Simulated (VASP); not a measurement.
# BaSi2 (P-3m1) in VASP: a series of runs

Runs on BaSi2. Level: PBE. Tasks: single point.

All numbers are computed with VASP 6.6.1; they aren't measurements. Logs are shortened: lines on timing, memory, paths and dates and some standing lists are left out, and cuts for length are marked.

### 1 Starting point

Symmetry: P-3m1, No. 164, trigonal system. The conventional cell has a = 4.062 Å, b = 4.062 Å, c = 5.409 Å, α = 90.00°, β = 90.00°, γ = 120.00°. Around Ba (site symmetry -3m) lie 6 Si at 3.33 Å. Si (site symmetry 3m) is surrounded by 3 Si at 2.45 Å.

The cell is a database's computed one.

### 2 Single point, PBE

Contents of INCAR:

```
ALGO = Normal
EDIFF = 1E-6
ENCUT = 450
GGA = PE
ISIF = 2
ISMEAR = 0
LASPH = T
LCHARG = F
LREAL = F
LWAVE = F
NBANDS = 16
NELM = 80
PREC = Accurate
SIGMA = 0.02
```

Contents of KPOINTS:

```
k-points
0
Gamma
  4 4 3
```

Contents of POSCAR:

```
BaSi2
1.0
    4.0620253061      0.0000000000      0.0000000000
   -2.0310126531      3.5178171059      0.0000000000
    0.0000000000      0.0000000000      5.4091081100
Ba Si
1 2
Direct
    0.0000000000      0.0000000000      0.0000000000
    0.3333333333      0.6666666667      0.4357641500
    0.6666666667      0.3333333333      0.5642358500
```

Potentials or basis: VASP PAW PBE potentials, release 64 (Ba_sv_GW, Si_GW).

The run is started by

```
$ cat potpaw_PBE.64/Ba_sv_GW/POTCAR potpaw_PBE.64/Si_GW/POTCAR > POTCAR
$ mpirun -np 1 vasp_std > vasp.out
```

OUTCAR:

```text
EDIFF = 1E-6
   ENCUT = 450
   GGA = PE
   ISIF = 2
   ISMEAR = 0
   LASPH = T
   LREAL = F
   NELM = 80
   PREC = Accurate

 ion  position               nearest neighbor table
   1  0.000  0.000  0.000-
   2  0.333  0.667  0.436-   3 2.45   3 2.45   3 2.45
   3  0.667  0.333  0.564-   2 2.45   2 2.45   2 2.45

  LATTYP: Found a hexagonal cell.
 ALAT       =     4.0620253061
 C/A-ratio  =     1.3316283633

  Lattice vectors:

 A1 = (   4.0620253061,   0.0000000000,   0.0000000000)
 A2 = (  -2.0310126531,   3.5178171059,   0.0000000000)
 A3 = (   0.0000000000,   0.0000000000,   5.4091081100)

Analysis of symmetry for initial positions (statically):
=====================================================================
 Subroutine PRICEL returns:
 Original cell was already a primitive cell.

 Routine SETGRP: Setting up the symmetry group for a
 hexagonal supercell.

 Subroutine GETGRP returns: Found 12 space group operations
 (whereof 12 operations were pure point group operations)
 out of a pool of 24 trial point group operations.

The static configuration has the point symmetry D_3d.

Analysis of symmetry for dynamics (positions and initial velocities):
=====================================================================
 Subroutine PRICEL returns:
 Original cell was already a primitive cell.

 Routine SETGRP: Setting up the symmetry group for a
 hexagonal supercell.

 Subroutine GETGRP returns: Found 12 space group operations
 (whereof 12 operations were pure point group operations)
 out of a pool of 24 trial point group operations.

The dynamic configuration has the point symmetry D_3d.

 Subroutine INISYM returns: Found 12 space group operations
 (whereof 12 operations are pure point group operations),
 and found     1 'primitive' translations

----------------------------------------------------------------------------------------

                                     Primitive cell

  volume of cell :      77.2932

  direct lattice vectors                    reciprocal lattice vectors
     4.062025306  0.000000000  0.000000000     0.246182612  0.142133597  0.000000000
    -2.031012653  3.517817106  0.000000000     0.000000000  0.284267195  0.000000000
     0.000000000  0.000000000  5.409108110     0.000000000  0.000000000  0.184873362

  length of vectors
     4.062025306  4.062025306  5.409108110     0.284267195  0.284267195  0.184873362

  position of ions in fractional coordinates (direct lattice)
     0.000000000  0.000000000  0.000000000
     0.333333333  0.666666667  0.435764150
     0.666666667  0.333333333  0.564235850

  ion indices of the primitive-cell ions
   primitive index   ion index
                 1           1
                 2           2
                 3           3

----------------------------------------------------------------------------------------

 KPOINTS: k-points

Automatic generation of k-mesh.
 Grid dimensions read from file:
 generate k-points for:    4    4    3

 Generating k-lattice:

  Cartesian coordinates                     Fractional coordinates (reciprocal lattice)
     0.061545653  0.035533399  0.000000000     0.250000000  0.000000000  0.000000000
     0.000000000  0.071066799  0.000000000     0.000000000  0.250000000  0.000000000
     0.000000000  0.000000000  0.061624454     0.000000000  0.000000000  0.333333333

  Length of vectors
     0.071066799  0.071066799  0.061624454

  Shift w.r.t. Gamma in fractional coordinates (k-lattice)
     0.000000000  0.000000000  0.000000000

 Subroutine IBZKPT returns following result:
 ===========================================

 Found      9 irreducible k-points:

 Following reciprocal coordinates:
            Coordinates               Weight
  0.000000  0.000000  0.000000      1.000000
  0.250000  0.000000  0.000000      6.000000
  0.500000  0.000000  0.000000      3.000000
  0.250000  0.250000  0.000000      6.000000
  0.000000  0.000000  0.333333      2.000000
  0.250000  0.000000  0.333333      6.000000
  0.000000  0.250000  0.333333      6.000000
  0.500000  0.000000  0.333333      6.000000
  0.250000  0.250000  0.333333     12.000000
   k-points           NKPTS =      9   k-points in BZ     NKDIM =      9   number of bands    NBANDS=     16
   number of dos      NEDOS =    301   number of ions     NIONS =      3
   total plane-waves  NPLWV =  31360
   dimension x,y,z NGX =    28 NGY =   28 NGZ =   40
   dimension x,y,z NGXF=    56 NGYF=   56 NGZF=   80
   ions per type =               1   2
   NGX,Y,Z   is equivalent  to a cutoff of  11.46, 11.46, 12.29 a.u.
   NGXF,Y,Z  is equivalent  to a cutoff of  22.92, 22.92, 24.59 a.u.
 SYSTEM =  unknown system
   PREC   = accura    normal or accurate (medium, high low for compatibility)
   ISTART =      0    job   : 0-new  1-cont  2-samecut
   ICHARG =      2    charge: 1-file 2-atom 10-const
   ISPIN  =      1    spin polarized calculation?
   LNONCOLLINEAR =      F non collinear calculations
   LSORBIT =      F    spin-orbit coupling
   LASPH  =      T    aspherical Exc in radial PAW
   ENCUT  =  450.0 eV  33.07 Ry    5.75 a.u.   7.03  7.03  9.36*2*pi/ulx,y,z
   NELM   =     80;   NELMIN=  2; NELMDL= -5     # of ELM steps
   EDIFF  = 0.1E-05   stopping-criterion for ELM
   LREAL  =      F    real-space projection
   EDIFFG = 0.1E-04   stopping-criterion for IOM
   NSW    =      0    number of steps for IOM
   IBRION =     -1    ionic relax: 0-MD 1-quasi-New 2-CG
   NFREE  =      0    steps in history (QN), initial steepest desc. (CG)
   ISIF   =      2    stress and relaxation
   ISYM   =      2    0-nonsym 1-usesym 2-fastsym
   POTIM  = 0.5000    time-step for ionic-motion
   TEBEG  =    0.0;   TEEND  =   0.0 temperature during run
   PSTRESS=    0.0 pullay stress
   NELECT =      18.0000    total number of electrons
   NUPDOWN=      -1.0000    fix difference up-down
   EMIN   =  10.00;   EMAX   =-10.00  energy-range for DOS
   EFERMI =   0.00;   METHOD = LEGACY
   ISMEAR =     0;   SIGMA  =   0.02  broadening in eV -4-tet -1-fermi 0-gaus
   EFERMI_NEDOS =   21; number of points for ismear=-14 and -15
   IALGO  =     38    algorithm
   IMIX   =      4    mixing-type and parameters
     AMIX     =   0.40;   BMIX     =  1.00
     AMIX_MAG =   1.60;   BMIX_MAG =  1.00
  volume/ion in A,a.u.               =      25.76       173.87
  Fermi-wavevector in a.u.,A,eV,Ry     =   1.007206  1.903344 13.802631  1.014465
  Thomas-Fermi vector in A             =   2.139997
   LORBIT       =      0    0 simple, 1 ext, 2 COOP (PROOUT), +10 PAW based schemes
   GGA     = PE    functional components
   LHFCALC =     F    Hartree Fock is set to
   AEXX    =    0.0000 exact exchange contribution
   IVDW    =     0    specifies the selected vdW correction
   LEPSILON=     F    determine dielectric tensor
   LRPA    =     F    only Hartree local field effects (RPA)
 non-spin polarized calculation
 Gauss-broadening in eV      SIGMA  =   0.02
  energy-cutoff  :      450.00
  volume of cell :       77.29
 maximum number of plane-waves:      1689
   NGX = 15   NGY = 15   NGZ = 19

 number of electron      18.0000002 magnetization

 Free energy of the ion-electron system (eV)
  ---------------------------------------------------
  ext. energy  EPLUGINS =         0.00000000
  ---------------------------------------------------
  free energy    TOTEN  =       -15.16069126 eV

  energy without entropy =      -15.15980791  energy(sigma->0) =      -15.16024959

 E-fermi :   6.2143     XC(G=0):  -9.5680

 val. band max:        6.2006235579   @ k =   0.2500   0.0000   0.3333
 cond. band min:       6.3553983576   @ k =   0.5000   0.0000   0.3333
 fundamental gap:      0.1547747997
 Fermi energy:         6.2143049649

 k-point     1 :       0.0000    0.0000    0.0000
  band No.  band energies     occupation
      1     -21.6722      2.00000
      2      -7.1347      2.00000
      3      -6.5316      2.00000
      4      -6.5316      2.00000
      5      -4.6292      2.00000
      6       3.2249      2.00000
      7       4.5375      2.00000
      8       4.5375      2.00000
      9       5.0630      2.00000
     10       6.5333      0.00000
     11       8.2805      0.00000
     12       8.2805      0.00000
     13       9.5076      0.00000
     14       9.5076      0.00000
     15       9.7060      0.00000
     16      10.3065      0.00000

 k-point     2 :       0.2500    0.0000    0.0000
  band No.  band energies     occupation
      1     -21.6253      2.00000
      2      -7.0792      2.00000
      3      -7.0185      2.00000
      4      -6.6390      2.00000
      5      -3.8455      2.00000
      6       1.2486      2.00000
      7       3.4386      2.00000
      8       3.9539      2.00000
      9       5.7782      2.00000
     10       6.8395      0.00000
     11       7.9463      0.00000
     12       8.7056      0.00000
     13       8.7185      0.00000
     14       9.9580      0.00000
     15      10.0287      0.00000
     16      11.2979      0.00000

 k-point     3 :       0.5000    0.0000    0.0000
  band No.  band energies     occupation
      1     -21.5773      2.00000
      2      -7.5199      2.00000
      3      -6.8989      2.00000
      4      -6.7421      2.00000
      5      -2.3343      2.00000
      6      -1.1877      2.00000
      7       3.1147      2.00000
      8       3.5269      2.00000
      9       5.5449      2.00000
     10       6.0866      2.00000
     11       7.4186      0.00000
     12       8.3662      0.00000
     13      10.0876      0.00000
     14      12.3762      0.00000
     15      12.4032      0.00000
     16      12.8195      0.00000

 k-point     4 :       0.2500    0.2500    0.0000
  band No.  band energies     occupation
      1     -21.5775      2.00000
      2      -7.3448      2.00000
      3      -6.9562      2.00000
      4      -6.8984      2.00000
      5      -2.5697      2.00000
      6      -0.4860      2.00000
      7       2.0836      2.00000
      8       3.5373      2.00000
      9       5.1353      2.00000
     10       7.6658      0.00000
     11       7.9031      0.00000
     12       9.3376      0.00000
     13       9.8801      0.00000
     14      10.2696      0.00000
     15      11.7474      0.00000
     16      12.4740      0.00000

 k-point     5 :       0.0000    0.0000    0.3333
  band No.  band energies     occupation
      1     -21.6702      2.00000
      2      -7.4374      2.00000
      3      -6.5273      2.00000
      4      -6.5273      2.00000
      5      -3.9579      2.00000
      6       1.9072      2.00000
      7       4.6773      2.00000
      8       4.6773      2.00000
      9       6.3674      0.00000
     10       6.8322      0.00000
     11       7.4160      0.00000
     12       7.4160      0.00000
     13       8.7317      0.00000
     14       8.7317      0.00000
     15       8.8230      0.00000
     16      11.6816      0.00000

 k-point     6 :       0.2500    0.0000    0.3333
  band No.  band energies     occupation
      1     -21.6237      2.00000
      2      -7.2324      2.00000
      3      -7.0180      2.00000
      4      -6.6328      2.00000
      5      -3.5128      2.00000
      6       1.1085      2.00000
      7       3.1459      2.00000
      8       3.8231      2.00000
      9       6.2006      1.66667
     10       6.6075      0.00000
     11       7.9557      0.00000
     12       8.4513      0.00000
     13       9.1409      0.00000
     14      10.4227      0.00000
     15      10.4800      0.00000
     16      10.8581      0.00000

 k-point     7 :       0.0000    0.2500    0.3333
  band No.  band energies     occupation
      1     -21.6237      2.00000
      2      -7.2229      2.00000
      3      -7.0262      2.00000
      4      -6.6326      2.00000
      5      -3.5356      2.00000
      6       1.4020      2.00000
      7       2.8448      2.00000
      8       3.7723      2.00000
      9       5.3190      2.00000
     10       7.3482      0.00000
     11       8.3958      0.00000
     12       9.1433      0.00000
     13       9.5161      0.00000
     14       9.6963      0.00000
     15      10.5499      0.00000
     16      10.9997      0.00000

 k-point     8 :       0.5000    0.0000    0.3333
  band No.  band energies     occupation
      1     -21.5761      2.00000
      2      -7.4678      2.00000
      3      -6.9859      2.00000
      4      -6.7340      2.00000
      5      -2.6644      2.00000
      6      -0.8250      2.00000
      7       3.2600      2.00000
      8       4.0025      2.00000
      9       4.5666      2.00000
     10       6.3554      0.00000
     11       8.6421      0.00000
     12       9.0159      0.00000
     13       9.6299      0.00000
     14      11.5745      0.00000
     15      12.2308      0.00000
     16      12.2351      0.00000

 k-point     9 :       0.2500    0.2500    0.3333
  band No.  band energies     occupation
      1     -21.5762      2.00000
      2      -7.3002      2.00000
      3      -6.9941      2.00000
      4      -6.9321      2.00000
      5      -2.6615      2.00000
      6      -0.6172      2.00000
      7       2.3427      2.00000
      8       4.0390      2.00000
      9       5.1137      2.00000
     10       8.3315      0.00000
     11       8.5209      0.00000
     12       9.0449      0.00000
     13       9.1713      0.00000
     14      10.1572      0.00000
     15      10.7556      0.00000
     16      12.0202      0.00000

------------------------ aborting loop because EDIFF is reached ----------------------------------------

  FORCE on cell =-STRESS in cart. coord.  units (eV):
  Direction    XX          YY          ZZ          XY          YZ          ZX
  --------------------------------------------------------------------------------------
  -------------------------------------------------------------------------------------
  Total        0.0935375      0.0935375     -0.8740848     -0.0000000      0.0000000     -0.0000000
  in kB        1.9388973      1.9388973    -18.1185162     -0.0000000      0.0000000     -0.0000000
  external PRESSURE =      -4.7469072 kB  Pullay stress =       0.0000000 kB

 VOLUME and BASIS-vectors are now :
 -----------------------------------------------------------------------------
  energy-cutoff  :      450.00
  volume of cell :       77.29
      direct lattice vectors                 reciprocal lattice vectors
     4.062025306  0.000000000  0.000000000     0.246182612  0.142133597  0.000000000
    -2.031012653  3.517817106  0.000000000     0.000000000  0.284267195  0.000000000
     0.000000000  0.000000000  5.409108110     0.000000000  0.000000000  0.184873362

 POSITION                                       TOTAL-FORCE (eV/Angst)
 -----------------------------------------------------------------------------------
      0.00000      0.00000      0.00000         0.000000      0.000000      0.000000
     -0.00000      2.34521      2.35710        -0.000000      0.000000     -0.007429
      2.03101      1.17261      3.05201         0.000000     -0.000000      0.007429
 -----------------------------------------------------------------------------------
    total drift:                               -0.000000      0.000000      0.000000

  FREE ENERGIE OF THE ION-ELECTRON SYSTEM (eV)
  ---------------------------------------------------
  free  energy   TOTEN  =       -15.1606912644 eV

  energy  without entropy=      -15.1598079079  energy(sigma->0) =      -15.16024959
```

Run time: 9.8 s. Hardware: 1 thread of Intel Xeon 6975P-C (Granite Rapids), shared host; peak memory 0.18 GiB.

What came out:

* Free energy: -15.1607 eV
* Pressure: -0.5 GPa
* Largest force: 0.007 eV/Å
* Band gap on the k mesh: none (metal or under the smearing width)

Forces on the atoms (eV/Å):
```
Ba   0.000  0.000  0.000
Si   0.000  0.000 -0.007
Si   0.000  0.000  0.007
```

Stress tensor (GPa, compression positive):
```
 0.19  0.00  0.00
 0.00  0.19  0.00
 0.00  0.00 -1.81
```

Caveat: the k mesh is coarse (spacing up to 0.45 Å⁻¹), so the values aren't converged.

### 3 Single point, PBE

Contents of INCAR:

```
PREC = Accurate
ENCUT = 450
EDIFF = 1E-6
ISMEAR = 0
SIGMA = 0.02
LREAL = False
LASPH = True
NELM = 80
ALGO = Fast
ISIF = 2
LWAVE = False
LCHARG = False
GGA = PE
```

Contents of KPOINTS:

```
regular mesh
0
Gamma
  3 3 2
```

POSCAR is that of step 2.

Potentials or basis: VASP PAW PBE potentials, release 64 (Ba_sv_GW, Si_GW).

The run is started by

```
$ cat potpaw_PBE.64/Ba_sv_GW/POTCAR potpaw_PBE.64/Si_GW/POTCAR > POTCAR
$ mpirun -np 1 vasp_std > vasp.out
```

It took 11 s on 1 thread of Intel Xeon Platinum 8375C at 2.90GHz (Ice Lake), shared host; peak memory 0.18 GiB.

It converged, with:

```yaml
Free_energy: -15.0607 eV
Pressure: -0.5 GPa
Largest_force: 0.580 eV/Å
Band_gap_on_the_k_mesh: none (metal or under the smearing width)
```

Forces on the atoms (eV/Å):
```
Ba   0.000  0.000  0.000
Si   0.000  0.000  0.580
Si   0.000  0.000 -0.580
```

Stress tensor (GPa, compression positive):
```
 1.27  0.00  0.00
 0.00  1.27  0.00
 0.00  0.00 -4.14
```

Levels at points of the mesh, in eV from the Fermi level:
| k point | band 6 | band 7 | band 8 | band 9 | band 10 | band 11 | band 12 | band 13 |
| --- | --- | --- | --- | --- | --- | --- | --- | --- |
| (0.00, 0.00, 0.00) | -3.42 | -2.01 | -2.01 | -1.58 | 0.00 | 1.74 | 1.74 | 2.95 |
| (0.00, 0.00, 0.50) | -5.08 | -1.81 | -1.81 | 0.03 | 0.65 | 0.65 | 0.78 | 1.48 |

Caveat: the k mesh is coarse (spacing up to 0.60 Å⁻¹), so the values aren't converged. Spin-orbit coupling is left out, which matters for the levels of Ba.

### 4 Single point, PBE

Contents of INCAR:

```
PREC = Accurate ; ENCUT = 500
EDIFF = 1E-7 ; ISMEAR = 0
SIGMA = 0.02 ; LREAL = F
LASPH = T ; NELM = 80
ALGO = Normal ; ISIF = 2
LWAVE = F ; LCHARG = F
GGA = PE
```

KPOINTS is that of step 3.

POSCAR is that of step 3.

The run is started by

```
$ cat potpaw_PBE.64/Ba_sv_GW/POTCAR potpaw_PBE.64/Si_GW/POTCAR > POTCAR
$ mpirun -np 1 vasp_std > vasp.out
```

It took 13 s on 1 thread of Intel Xeon Platinum 8375C at 2.90GHz (Ice Lake), shared host; peak memory 0.18 GiB.

Results (log left out):

| Quantity | Value |
| --- | --- |
| Free energy | -15.0608 eV |
| Pressure | -0.5 GPa |
| Largest force | 0.578 eV/Å |
| Band gap on the k mesh | none (metal or under the smearing width) |

Forces in eV/Å, atoms in the order of the input:
```
Ba   0.000  0.000  0.000
Si   0.000  0.000  0.578
Si   0.000  0.000 -0.578
```

Stress tensor (GPa, compression positive):
```
 1.29  0.00  0.00
 0.00  1.29  0.00
 0.00  0.00 -4.10
```

Levels at points of the mesh, in eV from the Fermi level:
```tsv
k point	band 5	band 6	band 7	band 8	band 9	band 10	band 11	band 12	band 13
(0.00, 0.00, 0.00)	-11.18	-3.42	-2.01	-2.01	-1.58	0.00	1.74	1.74	2.89
(0.00, 0.00, 0.50)	-10.28	-5.08	-1.81	-1.81	0.03	0.65	0.65	0.78	1.48
```

Caveat: the k mesh is coarse (spacing up to 0.60 Å⁻¹), so the values aren't converged. The run has no spin-orbit coupling, so splittings on Ba are missing.

[end of part 1 of 2]
